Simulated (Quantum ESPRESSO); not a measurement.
**DyBi under changes of volume**

One of the cells (31.396 Å³/atom); the others are scaled copies at fixed shape and fractional positions:

```
Bi Dy
1.0
     0.00000    3.15471    3.15471
     3.15471    0.00000    3.15471
     3.15471    3.15471    0.00000
Bi Dy
1 1
Direct
  0.00000 0.00000 0.00000
  0.50000 0.50000 0.50000
```

The cell is a database's computed one.

| Property | Result |
| --- | --- |
| Program | Quantum ESPRESSO 7.5 |
| Functional | PBEsol |
| Potentials or basis | SSSP 1.3 efficiency PBE |
| Cutoff | 748 eV |
| Density cutoff | 5987 eV |
| k mesh | 7 × 7 × 7 |
| Occupations | fermi-dirac, width 0.05 eV |
| Spin | collinear spin, ferromagnetic start |
| Starting moments | [0.0, 5.0] μB |

| volume (Å³/atom) | energy over the lowest point (meV/atom) | pressure (GPa) | moment (μB per cell) |
| --- | --- | --- | --- |
| 29.512 | ? | ? | ? |
| 30.140 | 137.64 | 0.8 | 4.84 |
| 30.768 | 136.60 | -0.2 | 4.83 |
| 31.396 | 0.00 | -0.9 | 4.82 |
| 32.024 | 4.92 | -1.8 | 4.81 |
| 32.652 | 155.37 | -2.9 | 4.82 |
| 33.280 | 167.91 | -3.6 | 4.82 |

Q: What does the run at 29.512 Å³/atom give?

A: Energy over the lowest point 143.03 meV/atom; pressure 2.0 GPa; moment 4.85 μB per cell.

The energies don't lie on one smooth curve, so no fit is given. The run at 30.768 Å³/atom lies farthest off, from a change of basis, grid or state.

Energies are extrapolated to zero smearing.

Caveats: the potentials were made for another functional, which shifts forces and pressure; the magnetic or orbital state may not be the lowest; without U or exact exchange the f levels are misplaced, which can close gaps and shift moments and volumes.

Cost: 7 timed runs behind this (PBEsol single point; inputs of 2 atoms) took 2.2 to 2.7 min of wall time each (median 2.3 min), on 2 MPI ranks of Arm Neoverse V1. Launch command: `OMP_NUM_THREADS=1 mpirun -n 2 pw.x -nk 2 -in pw.in > pw.out`. The hosts were shared with other jobs, which can slow a run.
